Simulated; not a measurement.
Write the native input for the program that does the following.

```yaml
Task: relaxation of cell and atoms
Functional: BLYP
Dispersion: D3(BJ)
Potentials_or_basis: built-in PAW
Cutoff: "420 eV (not typed: the program's choice for these potentials)"
k_mesh: 8 × 8 × 5
Occupations: fermi-dirac, width 0.05 eV
Spin: no spin polarisation
```

Crystal: HfS2.

```
CELL_PARAMETERS angstrom
3.63966 0.00000 0.00000
-1.81983 3.15204 0.00000
0.00000 0.00000 6.05556
ATOMIC_POSITIONS crystal
Hf 0.00000 0.00000 0.00000
S 0.33333 0.66667 0.23605
S 0.66667 0.33333 0.76395
```

The cell is a database's computed one.

These files were run (other wordings do the same):

input.yaml

```yaml
crystal:
  lattice:
    - [3.63966418, 0.0, 0.0]
    - [-1.81983209, 3.1520416411, 0.0]
    - [0.0, 0.0, 6.05556247]
  atoms:
    - { symbol: Hf, position: [0.0, 0.0, 0.0] }
    - { symbol: S, position: [0.3333333333, 0.6666666667, 0.23604795] }
    - { symbol: S, position: [0.6666666667, 0.3333333333, 0.76395205] }
hamiltonian:
  xc: blyp
  pseudopotentials: { kind: paw }
  dispersion: d3bj
kpoints:
  mp_grid: { grid: [8, 8, 5] }
scf:
  occupations: { method: fermi_dirac, width: 0.05 }
output:
  forces: true
  stress: true
relax:
  f_tol: 0.01
  max_steps: 40
  cell: { stress_tol: 0.05 }
```

Potentials or basis: built-in PAW.

Command:

```sh
$ dft run input.yaml --threads 2 --pin off --max-ram 5632MiB --backend cpu --events-out ev --progress --plain --runs-dir out
```

It gave:

| Item | Value |
| --- | --- |
| Relaxed volume | 21.24 Å³/atom |
| Relaxed cell | a = 3.627 Å, b = 3.627 Å, c = 5.595 Å, α = 90.00°, β = 90.00°, γ = 120.00° |
| Space group after relaxing (to 0.05 Å) | P-3m1 (No. 164) |
| Energy gained by relaxing | 29.6 meV/atom |
| Ionic steps | 7 |
| Pressure after relaxing | 0.0 GPa |
| Band gap on the k mesh | 0.75 eV |

Caveat: odd divisions of the mesh miss points on the zone boundary, where band edges often lie, so the gap on the mesh can be too wide; the plane-wave basis is chosen anew once the cell has moved, so the energies of steps on either side of that aren't comparable; spin-orbit coupling is left out, which moves the levels of the heavy elements; the PAW data sets come from PBE, with cores solved anew for the run's functional, which leaves a small shift of forces and pressure.

It took 50 s on 2 threads of Intel(R) Xeon(R) Processor @ 2.50GHz (Skylake/Cascade Lake) (shared host), peak memory 0.41 GiB.
